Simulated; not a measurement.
## Band table of CdAu

```xyz
4
Lattice="4.7645 0.0000 0.0000 0.0000 3.1540 0.0000 0.0000 0.0000 4.8644" Properties=species:S:1:pos:R:3 pbc="T T T"
Cd    1.1911    0.0000    1.5177
Cd    3.5734    0.0000    3.3467
Au    1.1911    1.5770    3.9499
Au    3.5734    1.5770    0.9145
```

Atoms are numbered in the order listed.

The geometry is COD entry 1510072, unchecked; take it as a test cell.

Spin–orbit coupling is left out, though it moves levels of the heavy atoms by tenths of an eV or more.

These are results of DFT, PBE, all-electron LAPW, scalar-relativistic, not measurements.

Numerical set-up: a Γ-centred 8×12×8 k mesh, Fermi–Dirac smearing of 0.08 eV, basis error target 1 meV/atom, no spin polarisation.

Path points, in fractions of the reciprocal vectors: Γ (0.000, 0.000, 0.000), X (0.500, 0.000, 0.000), S (0.500, 0.500, 0.000), Y (0.000, 0.500, 0.000), Z (0.000, 0.000, 0.500), U (0.500, 0.000, 0.500), R (0.500, 0.500, 0.500), T (0.000, 0.500, 0.500). Levels in eV from the Fermi level; bands 41 to 74, counted from the lowest band of the run. The gap is zero.

```
# k(1/Å) point b41 b42 b43 b44 b45 b46 b47 b48 b49 b50 b51 b52 b53 b54 b55 b56 b57 b58 b59 b60 b61 b62 b63 b64 b65 b66 b67 b68 b69 b70 b71 b72 b73 b74
0.000 Γ -9.77 -9.69 -9.63 -9.52 -9.34 -8.99 -8.96 -8.79 -8.75 -8.63 -8.46 -6.19 -5.27 -5.17 -4.99 -4.19 -3.93 -3.82 -3.57 -3.55 -3.49 -1.84 -1.40 -0.24 1.81 4.80 5.29 6.29 7.28 10.27 12.27 12.27 12.53 13.11
0.082 - -9.74 -9.69 -9.62 -9.50 -9.34 -8.99 -8.97 -8.80 -8.75 -8.63 -8.47 -6.17 -5.27 -5.18 -4.99 -4.23 -3.94 -3.82 -3.57 -3.52 -3.50 -2.14 -1.38 -0.07 2.01 4.71 5.01 6.34 7.63 10.38 12.28 12.28 12.49 13.08
0.165 - -9.70 -9.64 -9.61 -9.45 -9.34 -8.97 -8.97 -8.83 -8.75 -8.62 -8.50 -6.14 -5.27 -5.20 -4.98 -4.34 -3.97 -3.81 -3.56 -3.55 -3.46 -2.74 -1.31 0.15 2.59 4.46 4.47 6.52 8.40 10.69 12.30 12.33 12.35 12.98
0.247 - -9.70 -9.59 -9.49 -9.39 -9.33 -8.97 -8.95 -8.88 -8.76 -8.61 -8.54 -6.12 -5.27 -5.25 -4.96 -4.46 -4.00 -3.81 -3.61 -3.55 -3.42 -3.37 -1.20 0.28 3.44 3.91 4.12 6.79 9.31 11.14 12.06 12.33 12.41 12.83
0.330 - -9.68 -9.56 -9.35 -9.32 -9.29 -8.97 -8.93 -8.92 -8.75 -8.60 -8.57 -6.14 -5.31 -5.26 -4.95 -4.58 -4.04 -3.89 -3.82 -3.66 -3.54 -3.43 -1.02 0.34 3.42 3.69 4.49 7.16 10.28 11.64 11.67 12.39 12.47 12.64
0.412 - -9.65 -9.52 -9.36 -9.22 -9.22 -8.97 -8.92 -8.90 -8.73 -8.59 -8.56 -6.32 -5.32 -5.26 -4.97 -4.70 -4.18 -4.07 -3.88 -3.67 -3.54 -3.52 -0.78 0.34 3.03 3.30 5.59 7.61 11.11 11.21 12.18 12.19 12.51 12.69
0.495 - -9.59 -9.49 -9.37 -9.26 -9.13 -8.97 -8.92 -8.87 -8.71 -8.60 -8.37 -6.67 -5.27 -5.25 -5.04 -4.81 -4.25 -4.09 -3.95 -3.66 -3.65 -3.56 -0.51 0.30 2.75 2.95 6.76 8.12 10.52 11.30 12.27 12.41 12.84 12.89
0.577 - -9.52 -9.45 -9.39 -9.34 -9.05 -8.96 -8.93 -8.91 -8.67 -8.61 -8.02 -7.12 -5.23 -5.20 -5.08 -4.92 -4.16 -4.08 -4.01 -3.83 -3.63 -3.58 -0.24 0.19 2.60 2.70 7.96 8.69 9.90 10.32 12.52 12.64 13.13 13.26
0.659 X -9.45 -9.45 -9.40 -9.40 -8.98 -8.98 -8.94 -8.94 -8.64 -8.64 -7.58 -7.58 -5.20 -5.20 -5.03 -5.03 -4.06 -4.06 -4.01 -4.01 -3.60 -3.60 0.00 0.00 2.58 2.58 9.17 9.17 9.29 9.29 12.60 12.60 13.34 13.34
0.784 - -9.44 -9.44 -9.37 -9.37 -8.98 -8.98 -8.95 -8.95 -8.67 -8.67 -7.54 -7.54 -5.16 -5.16 -5.01 -5.01 -4.14 -4.14 -3.98 -3.98 -3.64 -3.64 0.16 0.16 2.61 2.61 8.46 8.46 9.29 9.29 13.26 13.26 13.36 13.36
0.908 - -9.40 -9.40 -9.28 -9.28 -9.03 -9.03 -8.92 -8.92 -8.73 -8.73 -7.39 -7.39 -5.07 -5.07 -4.95 -4.95 -4.31 -4.31 -3.97 -3.97 -3.69 -3.69 0.58 0.58 2.72 2.72 7.06 7.06 9.41 9.41 12.85 12.85 13.25 13.25
1.033 - -9.35 -9.35 -9.15 -9.15 -9.11 -9.11 -8.87 -8.87 -8.81 -8.81 -7.17 -7.17 -5.01 -5.01 -4.80 -4.80 -4.53 -4.53 -3.98 -3.98 -3.68 -3.68 1.18 1.18 2.88 2.88 5.59 5.59 9.57 9.57 11.81 11.81 12.04 12.04
1.157 - -9.31 -9.31 -9.21 -9.21 -9.02 -9.02 -8.90 -8.90 -8.79 -8.79 -6.88 -6.88 -5.01 -5.01 -4.74 -4.74 -4.62 -4.62 -3.92 -3.92 -3.62 -3.62 1.88 1.88 2.98 2.98 4.32 4.32 9.55 9.55 10.56 10.56 11.09 11.09
1.282 - -9.33 -9.33 -9.25 -9.25 -8.98 -8.98 -8.91 -8.91 -8.70 -8.70 -6.53 -6.53 -5.11 -5.11 -4.83 -4.83 -4.58 -4.58 -3.69 -3.69 -3.45 -3.45 2.20 2.20 2.68 2.68 4.08 4.08 8.58 8.58 9.75 9.75 10.73 10.73
1.406 - -9.40 -9.40 -9.23 -9.23 -9.04 -9.04 -8.86 -8.86 -8.61 -8.61 -6.17 -6.17 -5.24 -5.24 -4.87 -4.87 -4.67 -4.67 -3.53 -3.53 -2.95 -2.95 1.02 1.02 3.38 3.38 4.64 4.64 7.33 7.33 8.69 8.69 11.07 11.07
1.531 - -9.45 -9.45 -9.21 -9.21 -9.08 -9.08 -8.83 -8.83 -8.54 -8.54 -5.86 -5.86 -5.28 -5.28 -4.98 -4.98 -4.74 -4.74 -3.45 -3.45 -2.19 -2.19 -0.17 -0.17 4.15 4.15 5.38 5.38 6.24 6.24 7.62 7.62 11.59 11.59
1.655 S -9.47 -9.47 -9.20 -9.20 -9.10 -9.10 -8.82 -8.82 -8.52 -8.52 -5.74 -5.74 -5.19 -5.19 -5.15 -5.15 -4.76 -4.76 -3.43 -3.43 -1.35 -1.35 -1.16 -1.16 4.87 4.87 5.15 5.15 6.37 6.37 6.78 6.78 12.00 12.00
1.738 - -9.50 -9.43 -9.23 -9.16 -9.13 -9.07 -8.89 -8.77 -8.52 -8.49 -5.76 -5.73 -5.28 -5.24 -5.18 -5.10 -4.76 -4.69 -3.50 -3.32 -1.67 -1.57 -1.02 -0.61 4.42 4.71 5.36 5.49 5.87 6.67 6.90 7.04 11.18 11.57
1.820 - -9.51 -9.39 -9.25 -9.17 -9.13 -9.04 -8.97 -8.76 -8.49 -8.45 -5.77 -5.72 -5.44 -5.40 -5.19 -5.04 -4.78 -4.53 -3.54 -3.21 -2.16 -1.72 -0.59 -0.02 4.03 4.28 5.33 5.57 5.98 6.90 7.34 7.45 10.37 10.51
1.903 - -9.50 -9.34 -9.28 -9.18 -9.09 -9.05 -9.03 -8.76 -8.45 -8.40 -5.78 -5.71 -5.70 -5.49 -5.16 -4.99 -4.83 -4.35 -3.54 -3.12 -2.61 -1.82 -0.06 0.59 3.71 3.89 4.91 5.45 6.59 7.40 7.57 7.96 9.49 9.69
1.985 - -9.49 -9.31 -9.30 -9.15 -9.12 -9.06 -9.02 -8.76 -8.43 -8.36 -6.00 -5.79 -5.69 -5.56 -5.09 -4.93 -4.91 -4.17 -3.51 -3.05 -3.02 -1.89 0.55 1.23 3.46 3.57 4.52 5.29 7.26 7.47 8.02 8.05 8.92 9.37
2.068 - -9.47 -9.32 -9.31 -9.18 -9.09 -9.04 -9.03 -8.74 -8.42 -8.31 -6.27 -5.79 -5.68 -5.59 -5.00 -4.97 -4.89 -4.03 -3.45 -3.41 -3.01 -1.94 1.20 1.87 3.32 3.33 4.20 5.14 6.94 7.19 7.99 8.69 9.32 9.55
2.150 - -9.44 -9.33 -9.32 -9.23 -9.04 -9.03 -9.01 -8.72 -8.44 -8.28 -6.49 -5.79 -5.67 -5.59 -5.09 -4.86 -4.82 -3.93 -3.76 -3.38 -2.98 -1.98 1.79 2.42 3.27 3.34 3.95 5.03 6.22 6.24 8.76 9.40 9.83 9.98
2.232 - -9.42 -9.34 -9.32 -9.27 -9.06 -9.02 -8.96 -8.69 -8.46 -8.26 -6.63 -5.79 -5.66 -5.58 -5.16 -4.84 -4.62 -4.08 -3.87 -3.33 -2.96 -2.00 2.15 2.65 3.56 3.68 3.80 4.97 5.30 5.57 9.57 10.13 10.27 10.53
2.315 Y -9.42 -9.35 -9.31 -9.28 -9.06 -9.02 -8.94 -8.67 -8.47 -8.25 -6.68 -5.79 -5.66 -5.57 -5.19 -4.83 -4.42 -4.31 -3.86 -3.31 -2.96 -2.01 2.25 2.67 3.75 3.83 4.16 4.65 4.94 5.21 10.17 10.45 10.84 10.86
2.439 - -9.41 -9.33 -9.31 -9.29 -9.05 -9.04 -8.93 -8.68 -8.47 -8.30 -6.91 -5.75 -5.62 -5.61 -5.19 -4.78 -4.39 -4.33 -3.85 -3.31 -3.05 -1.72 1.76 2.56 3.14 3.47 4.52 4.98 5.64 5.93 9.53 9.66 9.77 11.13
2.564 - -9.42 -9.33 -9.30 -9.28 -9.10 -9.03 -8.90 -8.69 -8.46 -8.41 -7.45 -5.71 -5.64 -5.51 -5.18 -4.64 -4.42 -4.31 -3.83 -3.33 -3.30 -0.94 1.10 2.25 2.32 2.47 5.69 5.92 6.78 7.01 8.43 8.74 9.10 11.05
2.688 - -9.43 -9.40 -9.25 -9.24 -9.19 -8.98 -8.85 -8.71 -8.59 -8.46 -8.06 -5.83 -5.46 -5.35 -5.15 -4.58 -4.46 -4.19 -3.81 -3.66 -3.35 0.09 0.60 1.45 1.49 2.12 6.78 7.40 7.45 7.79 7.99 8.11 8.72 10.96
2.813 - -9.47 -9.45 -9.33 -9.17 -9.16 -8.95 -8.79 -8.77 -8.73 -8.62 -8.46 -5.95 -5.27 -5.12 -5.06 -4.78 -4.24 -4.07 -4.03 -3.80 -3.38 0.27 0.39 0.57 1.64 1.99 6.52 6.96 8.07 8.33 9.04 9.14 9.35 10.92
2.937 - -9.55 -9.48 -9.45 -9.13 -9.11 -9.06 -9.05 -8.83 -8.75 -8.73 -8.46 -6.05 -5.20 -4.98 -4.85 -4.79 -4.45 -4.00 -3.87 -3.78 -3.41 -0.29 -0.24 0.04 1.90 2.93 5.80 6.27 8.12 9.42 9.93 10.54 10.71 11.06
3.062 - -9.62 -9.56 -9.50 -9.45 -9.20 -9.05 -9.02 -8.79 -8.77 -8.68 -8.46 -6.12 -5.18 -5.13 -4.74 -4.56 -4.43 -3.79 -3.78 -3.72 -3.44 -1.03 -0.82 -0.11 1.85 4.31 5.25 5.74 7.91 10.22 10.80 11.56 11.57 12.31
3.186 - -9.70 -9.67 -9.60 -9.51 -9.30 -9.01 -8.98 -8.78 -8.76 -8.64 -8.46 -6.17 -5.24 -5.17 -4.93 -4.31 -4.09 -3.80 -3.63 -3.60 -3.47 -1.60 -1.24 -0.21 1.82 4.91 5.40 5.58 7.60 10.27 11.99 12.07 12.20 13.40
3.311 Γ -9.77 -9.69 -9.63 -9.52 -9.34 -8.99 -8.96 -8.79 -8.75 -8.63 -8.46 -6.19 -5.27 -5.17 -4.99 -4.19 -3.93 -3.82 -3.57 -3.55 -3.49 -1.84 -1.40 -0.24 1.81 4.80 5.29 6.29 7.28 10.27 12.27 12.27 12.53 13.11
3.392 - -9.74 -9.68 -9.62 -9.51 -9.34 -8.99 -8.96 -8.79 -8.75 -8.63 -8.47 -6.19 -5.28 -5.17 -5.00 -4.22 -3.93 -3.83 -3.62 -3.59 -3.48 -1.80 -1.74 0.17 1.89 4.57 5.18 6.34 7.60 10.39 12.25 12.31 12.54 13.11
3.472 - -9.66 -9.64 -9.61 -9.49 -9.33 -8.98 -8.94 -8.79 -8.74 -8.64 -8.49 -6.19 -5.29 -5.16 -5.04 -4.32 -3.93 -3.86 -3.78 -3.64 -3.48 -2.45 -1.46 0.73 2.22 4.08 4.88 6.51 8.34 10.71 12.21 12.42 12.50 13.11
3.553 - -9.62 -9.58 -9.51 -9.45 -9.32 -8.97 -8.91 -8.78 -8.72 -8.65 -8.53 -6.22 -5.31 -5.15 -5.11 -4.48 -3.98 -3.94 -3.92 -3.71 -3.48 -3.03 -1.08 1.07 2.87 3.59 4.44 6.78 9.29 11.19 12.15 12.27 12.61 13.09
3.634 - -9.58 -9.54 -9.41 -9.36 -9.28 -8.96 -8.87 -8.76 -8.70 -8.66 -8.57 -6.30 -5.36 -5.21 -5.14 -4.67 -4.17 -3.98 -3.95 -3.80 -3.47 -3.47 -0.63 1.22 3.03 3.91 3.92 7.15 10.33 11.75 11.79 12.03 12.86 13.01
3.715 - -9.55 -9.49 -9.36 -9.32 -9.14 -8.95 -8.83 -8.69 -8.68 -8.67 -8.63 -6.49 -5.43 -5.29 -5.13 -4.83 -4.33 -4.04 -3.96 -3.88 -3.77 -3.47 -0.14 1.32 2.65 3.37 4.95 7.59 11.19 11.36 11.73 12.37 12.65 13.20
3.795 - -9.52 -9.44 -9.31 -9.31 -9.06 -8.93 -8.80 -8.69 -8.68 -8.68 -8.45 -6.82 -5.49 -5.33 -5.11 -4.92 -4.46 -4.09 -3.98 -3.97 -3.95 -3.46 0.38 1.39 2.35 2.79 6.08 8.10 10.55 10.83 12.29 12.41 13.00 13.60
3.876 - -9.51 -9.41 -9.30 -9.27 -9.04 -8.92 -8.77 -8.72 -8.70 -8.67 -8.11 -7.24 -5.50 -5.35 -5.09 -4.98 -4.55 -4.13 -4.10 -4.00 -3.97 -3.46 0.89 1.45 2.14 2.24 7.23 8.66 9.72 9.90 12.26 12.77 13.60 14.04
3.957 Z -9.50 -9.39 -9.30 -9.26 -9.03 -8.92 -8.76 -8.73 -8.70 -8.67 -7.80 -7.58 -5.50 -5.36 -5.09 -4.99 -4.58 -4.14 -4.14 -4.01 -3.97 -3.46 1.23 1.48 1.89 2.06 8.15 8.80 9.25 9.29 12.24 12.85 14.07 14.21
4.039 - -9.50 -9.40 -9.31 -9.23 -9.03 -8.92 -8.78 -8.74 -8.68 -8.67 -7.77 -7.57 -5.50 -5.37 -5.13 -4.93 -4.61 -4.14 -4.14 -4.08 -3.90 -3.47 0.61 0.83 2.61 2.73 8.19 8.83 9.29 9.34 12.23 12.77 13.89 14.12
4.122 - -9.49 -9.40 -9.31 -9.18 -9.01 -8.91 -8.80 -8.76 -8.67 -8.65 -7.69 -7.53 -5.48 -5.37 -5.19 -4.82 -4.69 -4.17 -4.16 -4.15 -3.83 -3.50 -0.23 0.07 3.54 3.74 8.30 8.89 9.41 9.50 12.21 12.55 13.48 13.80
4.204 - -9.47 -9.41 -9.31 -9.13 -9.00 -8.89 -8.82 -8.80 -8.67 -8.62 -7.56 -7.46 -5.47 -5.38 -5.23 -4.81 -4.70 -4.25 -4.19 -4.16 -3.77 -3.54 -1.03 -0.63 4.53 4.80 8.50 9.01 9.61 9.76 12.19 12.19 13.11 13.26
4.286 - -9.46 -9.41 -9.30 -9.07 -9.00 -8.88 -8.84 -8.82 -8.66 -8.59 -7.40 -7.37 -5.46 -5.39 -5.24 -4.96 -4.57 -4.32 -4.25 -4.19 -3.72 -3.58 -1.75 -1.25 5.57 5.91 8.76 9.18 9.88 10.11 11.76 12.13 12.68 12.81
4.369 - -9.44 -9.41 -9.28 -9.02 -9.02 -8.86 -8.85 -8.84 -8.64 -8.57 -7.25 -7.21 -5.48 -5.41 -5.21 -5.09 -4.46 -4.37 -4.33 -4.22 -3.69 -3.62 -2.34 -1.78 6.63 7.02 9.09 9.40 10.23 10.54 11.31 11.87 12.30 12.59
4.451 - -9.42 -9.40 -9.25 -9.06 -8.97 -8.86 -8.85 -8.85 -8.62 -8.57 -7.11 -7.03 -5.51 -5.44 -5.17 -5.15 -4.43 -4.43 -4.39 -4.27 -3.67 -3.64 -2.75 -2.22 7.72 8.12 9.48 9.69 10.64 10.86 11.05 11.31 12.23 12.39
4.534 - -9.41 -9.40 -9.22 -9.12 -8.93 -8.87 -8.86 -8.86 -8.60 -8.57 -6.98 -6.91 -5.53 -5.50 -5.15 -5.10 -4.51 -4.48 -4.39 -4.32 -3.66 -3.65 -2.90 -2.58 8.80 9.11 9.89 10.08 10.47 10.69 11.10 11.60 11.75 12.02
4.616 U -9.40 -9.40 -9.17 -9.17 -8.89 -8.89 -8.86 -8.86 -8.58 -8.58 -6.90 -6.90 -5.54 -5.54 -5.10 -5.10 -4.54 -4.54 -4.36 -4.36 -3.65 -3.65 -2.82 -2.82 9.68 9.68 9.92 9.92 10.48 10.48 11.33 11.33 11.61 11.61
4.741 - -9.39 -9.39 -9.15 -9.15 -8.93 -8.93 -8.87 -8.87 -8.60 -8.60 -6.80 -6.80 -5.52 -5.52 -5.16 -5.16 -4.55 -4.55 -4.19 -4.19 -3.66 -3.66 -2.80 -2.80 9.55 9.55 9.90 9.90 10.24 10.24 10.54 10.54 11.10 11.10
4.865 - -9.36 -9.36 -9.11 -9.11 -9.04 -9.04 -8.88 -8.88 -8.67 -8.67 -6.53 -6.53 -5.55 -5.55 -5.19 -5.19 -4.49 -4.49 -3.88 -3.88 -3.69 -3.69 -2.74 -2.74 8.39 8.39 9.06 9.06 9.97 9.97 10.37 10.37 10.95 10.95
4.990 - -9.34 -9.34 -9.23 -9.23 -9.03 -9.03 -8.84 -8.84 -8.76 -8.76 -6.18 -6.18 -5.63 -5.63 -5.04 -5.04 -4.38 -4.38 -3.75 -3.75 -3.50 -3.50 -2.64 -2.64 6.87 6.87 7.58 7.58 10.14 10.14 10.66 10.66 11.04 11.04
5.114 - -9.39 -9.39 -9.32 -9.32 -9.02 -9.02 -8.87 -8.87 -8.71 -8.71 -5.99 -5.99 -5.50 -5.50 -4.75 -4.75 -4.24 -4.24 -3.79 -3.79 -3.12 -3.12 -2.47 -2.47 5.37 5.37 6.12 6.12 10.38 10.38 10.95 10.95 11.29 11.29
5.239 - -9.54 -9.54 -9.32 -9.32 -9.05 -9.05 -8.97 -8.97 -8.56 -8.56 -5.99 -5.99 -5.21 -5.21 -4.36 -4.36 -4.10 -4.10 -3.78 -3.78 -2.74 -2.74 -2.21 -2.21 3.92 3.92 4.76 4.76 10.64 10.64 11.13 11.13 11.67 11.67
5.363 - -9.65 -9.65 -9.32 -9.32 -9.08 -9.08 -9.04 -9.04 -8.43 -8.43 -6.00 -6.00 -4.99 -4.99 -4.14 -4.14 -3.98 -3.98 -3.56 -3.56 -2.30 -2.30 -1.85 -1.85 2.57 2.57 3.60 3.60 10.87 10.87 11.30 11.30 11.80 11.80
5.488 - -9.72 -9.72 -9.32 -9.32 -9.12 -9.12 -9.07 -9.07 -8.35 -8.35 -6.00 -6.00 -4.86 -4.86 -4.11 -4.11 -3.92 -3.92 -3.28 -3.28 -1.72 -1.72 -1.47 -1.47 1.40 1.40 2.76 2.76 11.02 11.02 11.47 11.47 11.77 11.77
5.612 R -9.74 -9.74 -9.32 -9.32 -9.14 -9.14 -9.08 -9.08 -8.32 -8.32 -5.99 -5.99 -4.82 -4.82 -4.11 -4.11 -3.90 -3.90 -3.19 -3.19 -1.41 -1.41 -1.21 -1.21 0.80 0.80 2.43 2.43 11.06 11.06 11.57 11.57 11.71 11.71
5.695 - -9.77 -9.71 -9.33 -9.31 -9.14 -9.14 -9.14 -9.01 -8.33 -8.32 -5.98 -5.98 -4.93 -4.72 -4.29 -3.98 -3.94 -3.89 -3.35 -3.06 -1.55 -1.34 -1.29 -1.08 0.84 0.99 2.40 2.59 10.71 10.94 11.14 11.59 11.75 12.04
5.777 - -9.78 -9.66 -9.32 -9.29 -9.20 -9.15 -9.14 -8.95 -8.37 -8.32 -5.96 -5.94 -5.03 -4.66 -4.48 -4.01 -3.94 -3.92 -3.47 -3.06 -1.65 -1.47 -1.21 -0.98 1.09 1.37 2.50 2.86 10.26 10.39 10.63 11.33 11.36 12.10
5.859 - -9.77 -9.63 -9.30 -9.29 -9.22 -9.16 -9.12 -8.89 -8.41 -8.34 -5.93 -5.87 -5.12 -4.69 -4.66 -4.10 -3.97 -3.95 -3.50 -3.19 -1.68 -1.56 -1.17 -0.89 1.53 1.87 2.73 3.20 9.65 9.84 10.11 10.57 10.92 11.50
5.942 - -9.73 -9.60 -9.34 -9.24 -9.20 -9.19 -9.09 -8.83 -8.48 -8.35 -5.90 -5.77 -5.17 -4.82 -4.81 -4.23 -4.07 -3.94 -3.51 -3.36 -1.68 -1.62 -1.15 -0.83 2.13 2.44 3.09 3.60 8.83 9.46 9.57 9.60 10.44 10.93
6.024 - -9.68 -9.58 -9.38 -9.24 -9.18 -9.18 -9.04 -8.79 -8.57 -8.36 -5.87 -5.63 -5.19 -4.98 -4.94 -4.40 -4.25 -3.85 -3.51 -3.50 -1.66 -1.65 -1.14 -0.79 2.85 3.03 3.55 4.01 7.98 8.57 9.01 9.14 9.97 10.45
6.107 - -9.62 -9.58 -9.41 -9.30 -9.16 -9.10 -9.00 -8.76 -8.66 -8.37 -5.86 -5.47 -5.16 -5.12 -5.02 -4.60 -4.47 -3.76 -3.60 -3.52 -1.65 -1.64 -1.13 -0.76 3.60 3.66 4.12 4.39 7.14 7.53 8.45 8.87 9.58 10.12
6.189 - -9.58 -9.54 -9.42 -9.38 -9.15 -9.00 -8.96 -8.77 -8.74 -8.38 -5.85 -5.29 -5.20 -5.08 -5.07 -4.79 -4.70 -3.68 -3.65 -3.55 -1.66 -1.63 -1.13 -0.74 4.04 4.55 4.66 4.75 6.35 6.50 8.01 8.68 9.32 9.93
6.272 T -9.58 -9.46 -9.46 -9.43 -9.14 -8.95 -8.94 -8.84 -8.73 -8.38 -5.85 -5.23 -5.18 -5.08 -4.98 -4.93 -4.82 -3.66 -3.61 -3.60 -1.65 -1.63 -1.13 -0.74 4.21 4.76 5.24 5.45 5.55 5.79 7.83 8.60 9.24 9.86
```

Run time: the run behind this (4 atoms in its input) took 4.3 min on one thread (processor not recorded). The program was a development build.
